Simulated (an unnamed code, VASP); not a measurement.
NiO: VASP and the unnamed code over several settings

```
Ni O
1.0
     4.18262    2.09131    2.09131
     2.09131    4.18262    2.09131
     2.09131    2.09131    4.18262
Ni O
2 2
Direct
  0.00000 0.00000 0.00000
  0.50000 0.50000 0.50000
  0.25000 0.25000 0.25000
  0.75000 0.75000 0.75000
```

Single points on this cell with VASP 6.6.1 and the unnamed code. Each row is one pair of runs. Alike in all rows: k mesh: 7 × 7 × 7; smearing: gaussian, width 0.05 eV; the unnamed code's potentials, cutoff: unnamed-code PAW, 420 eV.

```csv
level,spin,"VASP's potentials, cutoff","gap on the k mesh at the Fermi level (eV), VASP","gap on the k mesh at the Fermi level (eV), the unnamed code","least direct gap on the mesh (eV), VASP","least direct gap on the mesh (eV), the unnamed code","pressure (GPa), VASP","pressure (GPa), the unnamed code"
LDA+U (Ni d U = 8 eV),"collinear, antiferromagnetic start","VASP PAW LDA potentials, release 64 (Ni, O), 520 eV",3.58,3.18,4.14,3.97,-21.4,-7.0
PBE+U (Ni d U = 8 eV),"collinear, antiferromagnetic start","VASP PAW PBE potentials, release 64 (Ni, O), 520 eV",3.57,3.18,4.12,3.90,-1.7,12.1
PBE+U (Ni d U = 8 eV),"collinear, ferrimagnetic start","VASP PAW PBE potentials, release 64 (Ni, O), 520 eV",3.57,3.18,4.12,3.90,-1.7,12.1
```

Gap on the k mesh at the fermi level (eV): the two programs differ by at most 0.393; least direct gap on the mesh (eV): the two programs differ by at most 0.22; pressure (GPa): the two programs differ by at most 14.34.

Caveats: an odd mesh through Γ misses points on the zone boundary, where band edges often lie (VASP); the magnetic or orbital state may not be the lowest (unnamed code); odd divisions of the mesh miss points on the zone boundary, where band edges often lie, so the gap on the mesh can be too wide (unnamed code); the pressure holds a Pulay correction of +0.9 GPa for the finite cutoff (unnamed code); the PAW data sets come from PBE, with cores solved anew for the run's functional, which leaves a small shift of forces and pressure (unnamed code); the pressure holds a Pulay correction of +0.7 GPa for the finite cutoff (unnamed code).

Wall times: LDA+U single point in the unnamed code, 8.9 s on 2 threads; PBE+U single point in the unnamed code (2 runs), 8.4 to 12 s each on 2 threads. They ran on various Arm Neoverse and Intel Xeon processors. The times give a sense of scale, and aren't a controlled comparison. The hosts were shared with other jobs. The unnamed code was a development build.
